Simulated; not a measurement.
## MoS2: which input changes reach the field gradients?

Cell: a structure deposited in the COD, taken as it stands.

```
Mo S
1.0
     1.58150    0.91308    6.12333
    -1.58150    0.91308    6.12333
     0.00000   -1.82616    6.12333
Mo S
1 2
Direct
  0.00000 0.00000 0.00000
  0.25160 0.25160 0.25160
  0.41510 0.41510 0.41510
```

Atom numbers follow the list; atoms alike are taken as one site, whose name carries the number of the first.

Reference run. The numbers come from a DFT calculation (PBE, plane waves and PAW, scalar-relativistic, collinear spin, 420 eV cutoff, Γ-centred 16×16×16 k-points, Fermi–Dirac smearing 0.02 eV). Start moments as typed (μB): 2 on each Mo, none on the rest.

It gives V_zz (10²¹ V/m²) Mo -9.08 (η 0.00), S2 -6.39 (η 0.00), among others. Each of these runs changes the input as listed (caps on SCF iterations aside):

A. hamiltonian.pseudopotentials: {kind: paw} → {kind: paw, source: dft}; hamiltonian.dispersion: not typed → d4; hamiltonian.hubbard: not typed → {sites: [{species: Mo, l: d, u_eff: 2.0}], double_counting: amf}
B. hamiltonian.dispersion: not typed → d4; hamiltonian.xc: pbe → pbesol

**Question.** How does each run end, and how far do the gradients move?

**Answer.** 

| run | Mo V_zz (η) | S2 V_zz (η) | largest change of a gradient tensor, all atoms | note |
| --- | --- | --- | --- | --- |
| A | -9.81 (0.00) | -6.49 (0.00) | 0.74 | converged; another set of PAW files; cutoff taken 510 eV |
| B | -9.06 (0.00) | -6.40 (0.00) | 0.01 | converged; another functional |

Run A moves them most, on Mo (V_zz from -9.08 to -9.81).

Run A changes hamiltonian.pseudopotentials, hamiltonian.hubbard together, so the table can't tell their shares apart.

On the reference run: The calculated pressure of 9 GPa (PBE) comes largely from the unrelaxed atoms: it is 2.9 GPa once they are relaxed in the same cell. The largest force is 1.3 eV/Å, so the atoms aren't at the calculated equilibrium and relaxing them would move these values. Without spin–orbit coupling (the program notes it for Mo) the gradients can shift by some per cent, and by up to a factor of two, as the program warns. The start moments die out, and the run ends without spin.

Timing: 4 timed runs behind this (inputs of 3 atoms) needed 83 s to 3.8 min of wall time each, on one thread of Intel Xeon Platinum 8488C (Sapphire Rapids). Launch command: `dft run input.yaml --threads 1 --pin off --max-ram 3072MiB --backend cpu --events-out ev --progress --plain --runs-dir out`. The hosts were shared, and the program was a development build.
